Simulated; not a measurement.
This AlH3 structure is the end of a relaxation. The cell was found from a structure generator's guess, not taken from experiment.

Level of theory: DFT PBE, scalar-relativistic, plane waves, PAW. Cutoff 420 eV, Γ-centred mesh, Gaussian smearing, no spin polarisation.

```cif
data_structure
_symmetry_space_group_name_H-M 'P 1'
_symmetry_Int_Tables_number 1
_cell_length_a 4.1952
_cell_length_b 4.1952
_cell_length_c 4.1952
_cell_angle_alpha 143.698
_cell_angle_beta 95.794
_cell_angle_gamma 95.344
_cell_volume 41.54
loop_
_atom_site_label
_atom_site_type_symbol
_atom_site_fract_x
_atom_site_fract_y
_atom_site_fract_z
_atom_site_occupancy
Al1 Al 0.50000 0.00000 0.50000 1
H1 H 0.17449 0.67449 0.50000 1
H2 H 0.82551 0.32551 0.50000 1
H3 H 0.00000 0.50000 0.50000 1
```

The zero of energy is the elements' standard structures at the same level (H₂ as a molecule); no fitted shifts are applied.

Q: Find its symmetry and describe it.

A: Immm (No. 71). Conventional cell: a = 2.614 Å, b = 5.626 Å, c = 5.650 Å. Al has 2 H at 1.84 Å; around H on a site of symmetry mm2 lie 1 H at 0.99 Å and 1 Al at 1.84 Å; H on a site of symmetry mmm is surrounded by 2 H at 0.99 Å.

Q: What is its formation energy per atom?

A: +0.52 eV/atom. It can't be a ground state, since the elements alone are lower.

Q: Is it a metal?

A: Yes, bands cross the Fermi level on the 20×20×20 mesh.

The last run used a 20×20×20 mesh for its 4-atom cell and Gaussian smearing of 0.10 eV. No dispersion correction is applied, so the spacing and binding between layers, chains or molecules are poorly described. With hydrogen, zero-point motion can shift formation energies by some tens of meV/atom. A structure relaxed within its symmetry needn't be a true minimum. Another cell of AlH3 relaxed alike, in R-3c (a cell as deposited in COD), lies 0.52 eV/atom lower, so this cell isn't the stable form at this level.

Wall times, where recorded: PBE single point (4 atoms), 1.1 s; PBE cell relaxation (3 runs, 4 to 8 atoms), 11 s to 3.4 min each. They ran on one thread of Arm Neoverse V2. Launch command: `dft run input.yaml --threads 1 --pin off --max-ram 2560MiB --backend cpu --events-out ev --progress --plain --runs-dir out`. This isn't a like-for-like benchmark. The hosts were shared, and the program was a development build.
